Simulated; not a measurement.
NaLuS2 (R-3m): from strained cells to moduli

```
Na Lu S
1.0
     1.92442    1.11107    6.58466
    -1.92442    1.11107    6.58466
     0.00000   -2.22213    6.58466
Na Lu S
1 1 2
Direct
  0.50000 0.50000 0.50000
  0.00000 0.00000 0.00000
  0.25869 0.25869 0.25869
  0.74131 0.74131 0.74131
```

Unless marked otherwise, the numbers come from PBEsol, all-electron LAPW, scalar-relativistic. k mesh 6×6×6, fixed occupations, basis error target 1 meV/atom. The cell was relaxed by PAW under this functional.

The cell is trigonal and carries a residual pressure of 0.05 GPa at this level. Each strain component that symmetry leaves independent is applied at ±0.005, the ions relax wherever a strain frees them, and the stress (tension positive, GPa) is read. Shears are engineering strains, γ = 2ε.

```csv
strain,size,σxx,σyy,σzz,σyz,σxz,σxy
xx,-0.005,-0.6634,-0.2096,-0.1495,-0.0361,0.0000,0.0000
xx,+0.005,0.5167,0.0769,0.1081,0.0321,0.0000,0.0000
zz,-0.005,-0.1973,-0.1973,-0.4014,0.0000,0.0000,0.0000
zz,+0.005,0.0607,0.0607,0.3581,0.0000,0.0000,0.0000
yz,-0.005,-0.0999,-0.0330,-0.0208,-0.1434,0.0000,0.0000
yz,+0.005,-0.0317,-0.1012,-0.0208,0.1460,0.0000,0.0000
```

A central difference gives one constant, for example C11 ≈ (0.5167 − (-0.6634))/(0.01) = 118.0 GPa; the program then imposes the crystal's symmetry on the whole matrix.

Question: What are the independent elastic constants?

Answer: C11 = 118.0, C12 = 28.6, C13 = 25.8, C14 = 6.8, C33 = 75.9, C44 = 28.9 GPa.

Question: Is the crystal stable against homogeneous strain?

Answer: The least eigenvalue of the 6×6 matrix is 26.4 GPa, so yes.

Question: What moduli does a random aggregate of grains have?

Answer: Voigt and Reuss bounds: B from 50.2 to 52.5 and G from 33.3 to 36.0 GPa; their means are B = 51.3 and G = 34.6 GPa. Then E = 9BG/(3B + G) = 84.8 GPa, ν = (3B − 2G)/(6B + 2G) = 0.225 and B/G = 1.48, on the brittle side of Pugh's 1.75 (a rule of thumb, made for metals; it doesn't predict ductility here).

Question: With the density of 5.152 g/cm³, how fast does sound travel, and what Debye temperature follows?

Answer: 

```json
{"direction": "x", "slow (m/s)": "2264", "middle (m/s)": "3028", "fast (m/s)": "4786"}
{"direction": "y", "slow (m/s)": "2349", "middle (m/s)": "2945", "fast (m/s)": "4797"}
{"direction": "z", "slow (m/s)": "2370", "middle (m/s)": "2370", "fast (m/s)": "3840"}
```

The mean of v⁻³ over directions and branches gives v_m = 2839 m/s and θ_D = (ħ/k_B) v_m (6π²n)^(1/3) = 306 K, n being atoms per volume. Young's modulus spans 65 to 110 GPa over directions, and the universal anisotropy index is 0.45.

Question: How far do the constants move if PAW replaces LAPW in the same cell?

Answer: 

| constant | LAPW (GPa) | PAW (GPa) | difference |
| --- | --- | --- | --- |
| C11 | 118.0 | 117.9 | -0.1 |
| C12 | 28.6 | 28.7 | 0.1 |
| C13 | 25.8 | 25.8 | 0.0 |
| C14 | 6.8 | 6.8 | 0.0 |
| C33 | 75.9 | 75.9 | 0.0 |
| C44 | 28.9 | 28.9 | 0.0 |

Keep in mind: the frozen-core PAW files of the compared runs were fitted under PBE, their cores solved anew for this functional.

Of two timed runs behind this (PBEsol elastic-constant; inputs of 4 atoms), the shorter needed 2.3 min of wall time and the longer 11 min, on 2 threads of Arm Neoverse V1. Launch command: `dft run input.yaml --threads 2 --pin off --max-ram 5120MiB --backend cpu --events-out ev --progress --plain --runs-dir out`. The hosts were shared, so the times are rough. The program was a development build.
